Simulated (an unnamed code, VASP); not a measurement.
One calculation of EuS, two programs

```
Eu S
1.0
     0.00000    2.97850    2.97850
     2.97850    0.00000    2.97850
     2.97850    2.97850    0.00000
Eu S
1 1
Direct
  0.00000 0.00000 0.00000
  0.50000 0.50000 0.50000
```

Alike in both runs: task band structure; functional r2SCAN; k mesh 8 × 8 × 8; occupations fermi-dirac, width 0.05 eV; collinear spin, ferromagnetic start.

|  | VASP | unnamed code |
| --- | --- | --- |
| version | VASP 6.6.1 | unnamed code |
| potentials or method | VASP PAW PBE potentials, release 64 (Eu, S) | unnamed-code PAW |
| plane-wave cutoff (eV) | 520 | 500 |
| valence electrons in the cell | 23 | 23 |

|  | VASP | unnamed code | unnamed code less VASP |
| --- | --- | --- | --- |
| gap on the k mesh at the Fermi level (eV) | none | none | - |
| pressure (GPa) | -2.6 | -2.1 | +0.49 |
| net moment per atom (μB) | 3.50 | 3.50 | +0.002 |
| size of the moment on the site where the two differ most (μB) | 6.53 | 6.81 | +0.281 |

Site moments also hang on the region over which each program counts them. A gap of «none» marks a metal or a gap that the smearing closes. The functional is the same, so the differences come from potentials, cutoffs and numerics.

Caveats: spin-orbit coupling is left out, which moves the levels of the heavy elements; a cell with one magnetic atom can't hold antiferromagnetic order, which such compounds often take; without U or exact exchange the f levels are misplaced, which can close gaps and shift moments and volumes; the PAW data sets were made with another functional, which shifts forces and pressure a little (VASP); the magnetic or orbital state may not be the lowest (unnamed code); the PAW data sets come from PBE, with cores solved anew for the run's functional, which leaves a small shift of forces and pressure (unnamed code). The state reached can hang on the start; a lower one may exist.

Cost of the runs:

- unnamed code: 8.3 s of wall time on 2 threads of an Intel Xeon Platinum 8488C (Sapphire Rapids), started by `dft run input.yaml --threads 2 --pin off --max-ram 5632MiB --backend cpu --events-out ev --progress --plain --runs-dir out`.

Each run was timed once on a shared host, so it is rough. A run may also have computed things that aren't shown. The unnamed code was a development build.
